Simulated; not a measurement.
H2O on a (001) slab of InSe (R3m (No. 160)), 4 planes, outer planes Se (top) and Se (bottom), 1 a cell of 56.4 Å², relaxed and still whole (its atoms last):

```xyz
19
Lattice="8.0728 0.0000 0.0000 -4.0364 6.9912 0.0000 0.0000 0.0000 23.9969" Properties=species:S:1:pos:R:3 pbc="T T T"
Se    2.0182    3.4956    8.0000
Se    4.0364    0.0000    8.0000
Se   -2.0182    3.4956    8.0000
Se    0.0000    0.0000    8.0000
In    2.0182    1.1652    9.2827
In    0.0000    4.6608    9.2827
In    6.0546    1.1652    9.2827
In    4.0364    4.6608    9.2827
In    2.0077    1.1589   12.0877
In   -0.0111    4.6575   12.0781
In    6.0739    1.1618   12.0765
In    4.0458    4.6810   12.0762
Se    2.0230    3.5051   13.3515
Se    4.0450    0.0011   13.3561
Se   -2.0221    3.4932   13.3717
Se   -0.0007    0.0002   13.3887
O     1.9890    1.1773   16.0325
H     2.0965    2.1119   15.7875
H     2.8665    0.7934   15.8695
```

Level of theory: DFT PBE+D3(BJ), scalar-relativistic, plane waves, PAW. Cutoff 420 eV; k points 2×2×1 on the computed 19-atom cell (Γ-centred); Gaussian smearing, width 0.05 eV; no spin polarisation. The cell repeats along c with a dipole correction in the vacuum.

It binds with 0.17 eV a molecule against the clean slab and the free molecule (no zero-point or thermal terms); its shortest contact is H–Se 2.81 Å. Take first-order desorption with no barrier to adsorption, no reaction on the face and an assumed prefactor of 10^13 s⁻¹.

Task: How long does a molecule stay at 573 K?

Result: τ = ν⁻¹·exp(E/k_BT) with k_BT = 0.0494 eV: E/k_BT = 3.4, so τ ≈ 3×10^-12 s. At about one hit a site a second (10⁻⁶ mbar) the coverage is near τ × 1 s⁻¹, so a layer needs more than atmospheric pressure.

Task: Where does its peak lie in a desorption experiment heated at 1 K/s?

Result: The peak obeys E/(k_B·T_p²) = (ν/β)·exp(−E/k_BT_p). Solving gives T_p ≈ 64 K (E/k_BT_p = 30.7). An error of 0.1 eV in E moves it by about 38 K, and larger molecules have larger prefactors, which lowers it.

Task: Is this physisorption or chemisorption?

Result: The tightest contact, H–Se 2.81 Å, is 1.86 times the sum of covalent radii, and deformation and lateral interaction add up to 0.00 eV; under 0.01 e cross the plane between them. This is physisorption.

The clean reference is an ideal cut relaxed in this small cell. Real faces with dangling bonds reconstruct or are passivated, and a lower clean face would weaken the binding, shorten τ and lower T_p.

Wall-clock times, where recorded: PBE+D3(BJ) single point (3 runs, 3 to 19 atoms), 2.1 to 14 s each on 4 threads; PBE+D3(BJ) cell relaxation (4 atoms), 2 min on 4 threads; PBE+D3(BJ) relaxation (5 runs, 3 to 19 atoms), 21 s to 8.3 min each on 1 to 4 threads. They ran on Arm Neoverse V1 or Intel Xeon Platinum 8259CL (Skylake/Cascade Lake), where recorded. Launch command of the longest: `dft run input.yaml --threads 4 --pin off --max-ram 10240MiB --backend cpu --events-out ev --progress --plain --runs-dir out`. Each time covers all that its run computed. Some hosts were shared, so the times are rough. The program was a development build.
